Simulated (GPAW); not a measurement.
Runs of GPAW 26.7.0 on CaNi2. The structure is cubic, space group Fd-3m (No. 227). The conventional cell has a = 7.125 Å, b = 7.125 Å, c = 7.125 Å, α = 90.00°, β = 90.00°, γ = 90.00°. Around Ni (site symmetry -3m) lie 6 Ni at 2.52 Å. Ca (site symmetry -43m) is surrounded by 12 Ni at 2.95 Å and 4 Ca at 3.09 Å. The cell is a database's computed one.

```tsv
task	level	potentials or basis	k mesh	cutoff (eV)	smearing	eigensolver	band path	band points	data set	mesh quality	pressure (GPa)	moment (μB)	V0 of scaled cells (Å³/atom)	B0 (GPa)
equation of state	PBEsol+D4	PAW data sets generated in the run's folder for this functional, pw	4 × 4 × 4	600	fermi-dirac 0.05 eV	-	-	-	-	coarse	-	-	(a)	112
equation of state	BLYP+D3	PAW data sets generated in the run's folder for this functional, pw	4 × 4 × 4	600	fermi-dirac 0.05 eV	davidson	-	-	-	coarse	-	-	14.58	114
equation of state	BLYP+D3(BJ)	PAW data sets generated in the run's folder for this functional, pw	4 × 4 × 4	600	fermi-dirac 0.05 eV	davidson	-	-	-	coarse	-	-	14.52	114
single point	PBEsol	PAW data sets generated in the run's folder for this functional, pw	5 × 5 × 5	500	fermi-dirac 0.01 eV	-	-	-	-	not flagged	(b)	(c)	-	-
band structure	LDA	JTH PAW 2.0, LDA, pw	4 × 4 × 4	600	fermi-dirac 0.05 eV	-	GXWKGLUWLK,UX	100	Ca jth, Ni jth	coarse	-8.7	0.00	-	-
```

Alike in all rows: spin collinear, ferromagnetic start; cell as given.

Problem. Fill in the values left out.

Solution. (a) 14.57; (b) -2.1; (c) 0.09.

Caveats: some runs use coarse meshes; the cutoff is short for stress and forces, so pressures can be off by a GPa or more (some runs); the stock nickel data set gives pressures a few GPa off other programs (some runs); the program truncates these outside data sets (some runs).

Not every run made on this cell is shown here.

Wall times with 6 atoms in the input: PBEsol single point, 2.8 min; LDA band structure, 6.3 min; BLYP+D3 equation of state, 8.4 min; PBEsol+D4 equation of state, 10 min; BLYP+D3(BJ) equation of state, 13 min. They ran on one thread of various Arm Neoverse and Intel Xeon processors. This isn't a like-for-like benchmark. The hosts were shared with other jobs.
